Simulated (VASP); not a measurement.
Runs of VASP 6.6.1 on Li2O. Symmetry: Fm-3m, No. 225, cubic system. The conventional cell has a = 4.654 Å, b = 4.654 Å, c = 4.654 Å, α = 90.00°, β = 90.00°, γ = 90.00°. O (site symmetry m-3m) has 8 Li at 2.02 Å as nearest neighbours. Around Li (site symmetry -43m) lie 4 O at 2.02 Å. The cell comes from a database or a generator and needn't be the stable form of this composition.

```tsv
task	level	potentials or basis	cell	k mesh	cutoff (eV)	smearing	grid for exact exchange (PRECFOCK)	exchange at q = 0	atoms held fixed (from 0)	other keys	mesh quality	gap on the mesh (eV)	pressure (GPa)
single point	RPBE	VASP PAW PBE potentials, release 54 (O, Li_sv)	as given	10 × 10 × 10	520	gaussian 0.02 eV	-	-	-	-	not flagged	5.06	-
single point	B3LYP+TS	VASP PAW PBE potentials, release 64 (O, Li_sv)	volume scaled by 0.8	5 × 5 × 5	520	gaussian 0.1 eV	Fast	default	-	-	coarse	8.05	-
electric field gradients	revTPSS+D4	VASP PAW PBE potentials, release 64 (O_GW, Li_sv_GW)	cell strained at random at fixed volume	10 × 10 × 10	600	gaussian 0.05 eV	-	-	-	-	not flagged	4.81	-4.8
relaxation of the atoms	HSE03	VASP PAW PBE potentials, release 54 (O, Li)	atoms relaxed from: atoms moved at random, drawn with an rms of 0.05 Å	5 × 5 × 5	500	gaussian 0.05 eV	Fast	-	[0]	-	coarse	6.49	-3.8
electron localisation function	LDA	VASP PAW LDA potentials, release 64 (O, Li_sv)	as given	10 × 10 × 10	520	fermi-dirac 0.02 eV	-	-	-	EDIFF = 1e-05	not flagged	(a)	-
```

Alike in all rows: no spin polarisation.

Problem. Fill in the values left out.

Solution. (a) 4.75.

Caveats: some runs use coarse meshes; the PAW data sets were made with another functional, which shifts forces and pressure a little (some runs); the cutoff is under 1.25 times the usual one of these potentials, so pressure, stress and relaxed cells hold a basis-set (Pulay) error (some runs); an odd mesh through Γ misses points on the zone boundary, where band edges often lie (some runs).

The runs don't all hold the same shells in valence.

Time and hardware: 5 timed runs behind this (inputs of 3 atoms) took 9.4 s to 13 min of wall time each (median 2.3 min), on one MPI rank of Intel Xeon Platinum 8488C (Sapphire Rapids). Among them: RPBE single point, 14 s; HSE03 relaxation, 10 min. Launch command of the longest: `mpirun -np 1 vasp_std > vasp.out`. Each time covers all that its run computed. The hosts were shared with other jobs, which can slow a run.
